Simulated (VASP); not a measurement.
# Si in VASP: one cell, several levels of theory, part 2 of 2

VASP 6.6.1, plane waves, PAW. The steps go on from the part before.

## (3) Single point with r2SCAN

The input, INCAR:

```
ENCUT = 520.000000
SIGMA = 0.010000
EDIFF = 1.00e-07
ALGO = Normal
METAGGA = R2SCAN
PREC = Accurate
IBRION = -1
ISIF = 2
ISMEAR = 0
NBANDS = 11
NELM = 120
NSW = 0
LASPH = .TRUE.
LCHARG = .FALSE.
LWAVE = .FALSE.
LREAL = .FALSE.
```

The input, KPOINTS:

```
KPOINTS created by Atomic Simulation Environment
0
Gamma
8 8 8
0 0 0
```

The input, KPOINTS_OPT:

```
special points
7
Reciprocal
0.0000000000 0.0000000000 0.0000000000 1
0.5000000000 0.0000000000 0.5000000000 1
0.6250000000 0.2500000000 0.6250000000 1
0.3750000000 0.3750000000 0.7500000000 1
0.5000000000 0.5000000000 0.5000000000 1
0.5000000000 0.2500000000 0.7500000000 1
0.0000000000 0.4192710000 0.4192710000 1
```

The input, POSCAR:

```
Si
 1.0000000000000000
     0.0000000000000000    2.7221188956232685    2.7221188956232685
     2.7221188956232685    0.0000000000000000    2.7221188956232685
     2.7221188956232685    2.7221188956232685    0.0000000000000000
 Si
   2
Cartesian
  0.0000000000000000 -0.0000000000000000  0.0000000000000000
  1.3610594478116342  1.3610594478116342  1.3610594478116342
```

Launch:

```
$ mpirun -np 1 vasp_std
```

Standard output, without the iteration lines:

```text
POSCAR found type information on POSCAR Si
 POSCAR found :  1 types and       2 ions
 -----------------------------------------------------------------------------
|                                                                             |
|                                                                             |
|     You enforced a specific xc type in the INCAR file but a different       |
|     I HOPE YOU KNOW WHAT YOU ARE DOING!                                     |
|                                                                             |
 -----------------------------------------------------------------------------

 LDA part: xc-table for (None), standard interpolation
 POSCAR, INCAR and KPOINTS ok, starting setup
 FFT: planning ... GRIDC
 FFT: planning ... GRID_SOFT
 FFT: planning ... GRID
 WAVECAR not read
 entering main loop
 Start KPOINTS_OPT (optional k-point list driver)
k-point batch [1-7\7]
```

OSZICAR:

```text
N       E                     dE             d eps       ncg     rms          rms(c)
DAV:   1    -0.119896992291E+01   -0.11990E+01   -0.33921E+03   638   0.587E+02
DAV:   2    -0.181859362910E+02   -0.16987E+02   -0.16394E+02   886   0.858E+01
DAV:   3    -0.187105670867E+02   -0.52463E+00   -0.52279E+00   821   0.124E+01
DAV:   4    -0.187144102914E+02   -0.38432E-02   -0.38429E-02   770   0.133E+00
DAV:   5    -0.187144431306E+02   -0.32839E-04   -0.32839E-04   785   0.116E-01    0.599E+00
DAV:   6    -0.175498689204E+02    0.11646E+01   -0.13232E-01   704   0.213E+00    0.411E+00
DAV:   7    -0.175479066280E+02    0.19623E-02   -0.14601E-01   689   0.186E+00    0.305E-01
DAV:   8    -0.175469992832E+02    0.90734E-03   -0.57555E-03   722   0.420E-01    0.404E-01
DAV:   9    -0.175471237334E+02   -0.12445E-03   -0.32506E-04   743   0.142E-01    0.413E-02
DAV:  10    -0.175471372247E+02   -0.13491E-04   -0.69196E-06   737   0.194E-02    0.130E-02
DAV:  11    -0.175471407180E+02   -0.34932E-05   -0.13917E-06   749   0.787E-03    0.309E-03
DAV:  12    -0.175471407195E+02   -0.15268E-08   -0.62089E-08   526   0.160E-03
   1 F= -.17547141E+02 E0= -.17547141E+02  d E =-.275910E-23
       N       E                     dE             ncg
DAV:   1     0.723226819417E+03   -0.15101E+04      154
DAV:   2     0.596538651540E+03   -0.12669E+03      194
DAV:   3     0.591437083447E+03   -0.51016E+01      197
DAV:   4     0.591395851801E+03   -0.41232E-01      203
DAV:   5     0.591395572904E+03   -0.27890E-03      197
DAV:   6     0.591395569715E+03   -0.31889E-05      219
DAV:   7     0.591395569687E+03   -0.28426E-07      194
```

Parts of OUTCAR:

```text
k-points           NKPTS =     29   k-points in BZ     NKDIM =     29   number of bands    NBANDS=     11

   NELECT =       8.0000    total number of electrons

   dimension x,y,z NGX =    30 NGY =   30 NGZ =   30
   dimension x,y,z NGXF=    60 NGYF=   60 NGZF=   60

  energy-cutoff  :      520.00
  volume of cell :       40.34
      direct lattice vectors                 reciprocal lattice vectors
     0.000000000  2.722118896  2.722118896    -0.183680441  0.183680441  0.183680441
     2.722118896  0.000000000  2.722118896     0.183680441 -0.183680441  0.183680441
     2.722118896  2.722118896  0.000000000     0.183680441  0.183680441 -0.183680441

 k-points in reciprocal lattice and weights: KPOINTS created by Atomic Simulation Env
   0.00000000  0.00000000  0.00000000       0.002
   0.12500000  0.00000000  0.00000000       0.016
   0.25000000  0.00000000  0.00000000       0.016
   0.37500000  0.00000000  0.00000000       0.016
   0.50000000  0.00000000  0.00000000       0.008
   0.12500000  0.12500000  0.00000000       0.012
   0.25000000  0.12500000  0.00000000       0.047
   0.37500000  0.12500000  0.00000000       0.047
[... 21 more k-points ...]

 E-fermi :   5.7293

 k-point     1 :       0.0000    0.0000    0.0000
  band No.  band energies     occupation
      1      -6.8102      2.00000
      2       5.6630      2.00000
      3       5.6630      2.00000
      4       5.6630      2.00000
      5       8.4178      0.00000
      6       8.4178      0.00000
      7       8.4178      0.00000
      8       9.5602      0.00000
      9      13.7856      0.00000
     10      13.7856      0.00000
     11      14.3310      0.00000

 k-point     2 :       0.1250    0.0000    0.0000
  band No.  band energies     occupation
      1      -6.5967      2.00000
      2       4.0300      2.00000
      3       5.3601      2.00000
      4       5.3601      2.00000
      5       8.4452      0.00000
      6       8.8643      0.00000
      7       8.8643      0.00000
      8      10.8735      0.00000
      9      13.3101      0.00000
     10      13.3101      0.00000
     11      15.1188      0.00000

 k-point     3 :       0.2500    0.0000    0.0000
  band No.  band energies     occupation
      1      -5.9740      2.00000
      2       1.6067      2.00000
      3       4.8632      2.00000
      4       4.8632      2.00000
      5       8.0059      0.00000
      6       9.4158      0.00000
      7       9.4158      0.00000
      8      13.1562      0.00000
      9      13.2875      0.00000
     10      13.2875      0.00000
     11      15.3409      0.00000

 k-point     4 :       0.3750    0.0000    0.0000
  band No.  band energies     occupation
      1      -5.0407      2.00000
      2      -0.5028      2.00000
      3       4.5160      2.00000
      4       4.5160      2.00000
      5       7.6474      0.00000
      6       9.3673      0.00000
      7       9.3673      0.00000
      8      14.1451      0.00000
      9      14.7540      0.00000
     10      14.7540      0.00000
     11      16.0686      0.00000

 k-point     5 :       0.5000    0.0000    0.0000
  band No.  band energies     occupation
      1      -4.3769      2.00000
      2      -1.5686      2.00000
      3       4.3969      2.00000
      4       4.3969      2.00000
      5       7.5196      0.00000
      6       9.2539      0.00000
      7       9.2539      0.00000
      8      13.9895      0.00000
      9      16.8056      0.00000
     10      16.8056      0.00000
     11      17.7079      0.00000

 k-point     6 :       0.1250    0.1250    0.0000
  band No.  band energies     occupation
      1      -6.5247      2.00000
      2       4.3217      2.00000
      3       4.8209      2.00000
      4       4.8209      2.00000
      5       7.8797      0.00000
      6       9.6179      0.00000
      7       9.6179      0.00000
      8      10.5468      0.00000
      9      12.6075      0.00000
     10      14.1055      0.00000
     11      15.4256      0.00000

 k-point     7 :       0.2500    0.1250    0.0000
  band No.  band energies     occupation
      1      -6.0345      2.00000
      2       2.3423      2.00000
      3       4.2824      2.00000
      4       4.3853      2.00000
      5       8.0380      0.00000
      6       9.7017      0.00000
      7      10.4282      0.00000
      8      10.7787      0.00000
      9      13.7371      0.00000
     10      14.3058      0.00000
     11      16.4097      0.00000

 k-point     8 :       0.3750    0.1250    0.0000
  band No.  band energies     occupation
      1      -5.1828      2.00000
      2       0.1881      2.00000
      3       3.7739      2.00000
      4       3.9976      2.00000
      5       8.1768      0.00000
      6       9.6205      0.00000
      7      10.4297      0.00000
      8      11.5324      0.00000
      9      15.5185      0.00000
     10      15.6514      0.00000
     11      16.3300      0.00000

 k-point     9 :       0.5000    0.1250    0.0000
  band No.  band energies     occupation
      1      -4.2849      2.00000
      2      -1.3396      2.00000
      3       3.3083      2.00000
      4       4.0198      2.00000
      5       8.1407      0.00000
      6       9.4872      0.00000
      7      10.0512      0.00000
      8      13.5364      0.00000
      9      15.2700      0.00000
     10      16.7494      0.00000
     11      17.9480      0.00000

 k-point    10 :      -0.3750    0.1250    0.0000
  band No.  band energies     occupation
      1      -4.5394      2.00000
      2      -0.9531      2.00000
      3       3.1178      2.00000
      4       4.3288      2.00000
      5       8.3231      0.00000
      6       9.5924      0.00000
      7       9.8078      0.00000
      8      14.1430      0.00000
      9      14.2480      0.00000
     10      15.4858      0.00000
     11      17.5623      0.00000

 k-point    11 :      -0.2500    0.1250    0.0000
  band No.  band energies     occupation
      1      -5.5029      2.00000
      2       0.8770      2.00000
      3       3.2741      2.00000
      4       4.8443      2.00000
      5       8.6927      0.00000
      6       9.6005      0.00000
      7       9.8222      0.00000
      8      12.4463      0.00000
      9      12.5396      0.00000
     10      16.2044      0.00000
     11      16.3755      0.00000

 k-point    12 :      -0.1250    0.1250    0.0000
  band No.  band energies     occupation
      1      -6.2450      2.00000
      2       2.9055      2.00000
      3       3.9791      2.00000
      4       5.3506      2.00000
      5       9.0072      0.00000
      6       9.0117      0.00000
      7       9.3015      0.00000
      8      11.6824      0.00000
      9      12.3946      0.00000
     10      14.2013      0.00000
     11      16.1526      0.00000

 k-point    13 :       0.2500    0.2500    0.0000
  band No.  band energies     occupation
      1      -5.6781      2.00000
      2       2.0464      2.00000
      3       3.6836      2.00000
      4       3.6836      2.00000
      5       7.0024      0.00000
      6       9.1177      0.00000
      7      11.7956      0.00000
      8      11.7956      0.00000
      9      14.3674      0.00000
     10      15.0635      0.00000
     11      17.8706      0.00000

 k-point    14 :       0.3750    0.2500    0.0000
  band No.  band energies     occupation
      1      -4.9354      2.00000
      2       0.5486      2.00000
      3       2.8917      2.00000
      4       3.3481      2.00000
      5       7.2365      0.00000
      6       8.8602      0.00000
      7      12.0907      0.00000
      8      12.3366      0.00000
      9      16.1912      0.00000
     10      16.5731      0.00000
     11      18.0758      0.00000

 k-point    15 :       0.5000    0.2500    0.0000
  band No.  band energies     occupation
      1      -3.9681      2.00000
      2      -0.9633      2.00000
      3       2.0065      2.00000
      4       3.3493      2.00000
      5       7.4280      0.00000
      6      10.4628      0.00000
      7      11.8519      0.00000
      8      11.9670      0.00000
      9      16.5483      0.00000
     10      16.8195      0.00000
     11      18.5241      0.00000

 k-point    16 :      -0.3750    0.2500    0.0000
  band No.  band energies     occupation
      1      -3.7560      2.00000
      2      -1.2330      2.00000
      3       1.5321      2.00000
      4       3.6814      2.00000
      5       7.7675      0.00000
      6      11.5063      0.00000
      7      11.5448      0.00000
      8      13.1078      0.00000
      9      14.1268      0.00000
     10      14.2569      0.00000
     11      19.0004      0.00000

[... the tables of k-points 17 to 29 left out ...]

  Total       -0.0578009     -0.0578009     -0.0578009      0.0000000     -0.0000000      0.0000000
  in kB       -2.2955872     -2.2955872     -2.2955872      0.0000000     -0.0000000      0.0000000
  external PRESSURE =      -2.2955872 kB  Pullay stress =       0.0000000 kB

 POSITION                                       TOTAL-FORCE (eV/Angst)
 -----------------------------------------------------------------------------------
      0.00000      0.00000      0.00000        -0.000000     -0.000000     -0.000000
      1.36106      1.36106      1.36106         0.000000      0.000000      0.000000
 -----------------------------------------------------------------------------------
    total drift:                               -0.000000     -0.000000     -0.000000

  FREE ENERGIE OF THE ION-ELECTRON SYSTEM (eV)
  ---------------------------------------------------
  free  energy   TOTEN  =       -17.5471407195 eV

  energy  without entropy=      -17.5471407195  energy(sigma->0) =      -17.54714072
```

Hardware: 1 MPI rank of Intel Xeon Platinum 8488C, shared host.

The levels at the points of KPOINTS_OPT are read from vasprun.xml.

Levels at the named points, in eV from the top of band v (v: the last filled band by count, c: the next):

```
point    v−1      v     c   c+1
    Γ   0.00   0.00  2.75  2.75
    X  -2.99  -2.99  0.93  0.93
    U  -4.46  -2.54  1.44  4.47
    K  -4.46  -2.54  1.44  4.47
    L  -1.27  -1.27  1.86  3.59
    W  -3.99  -3.99  4.60  4.60
```

r2SCAN gives an indirect gap of 0.78 eV, from Γ to (0.00, 0.42, 0.42); the least direct gap is 2.75 eV. The pressure is -0.23 GPa; the forces vanish within 0.01 eV/Å.

## (4) What came out

The summary covers parts 1 to 2.

| level | gap (eV) | pressure (GPa) | unnamed code: gap (eV) | unnamed code: pressure (GPa) |
| --- | --- | --- | --- | --- |
| PBE | 0.59 | 1.23 | 0.58 | 1.31 |
| r2SCAN | 0.78 | -0.23 | 0.77 | 0.01 |

**Reading.** The gap runs from 0.59 eV (PBE) to 0.78 eV (r2SCAN). A measured gap is 1.12 eV (indirect; 300 K; “Enhanced near-infrared absorber: two-step fabricated structured black silicon and its device application”, 2018, pmc:6179974). The misses are: PBE -0.53, r2SCAN -0.34 eV; r2SCAN comes nearest. The calculation is for fixed nuclei; the measurement holds lattice motion too. At this one volume the pressure spans -0.2 GPa (r2SCAN) to 1.2 GPa (PBE): PBE wants the largest cell and r2SCAN the smallest. The two programs agree on the gap within 0.02 eV, far less than the spread between functionals. The two codes have different PAW datasets and cutoffs.
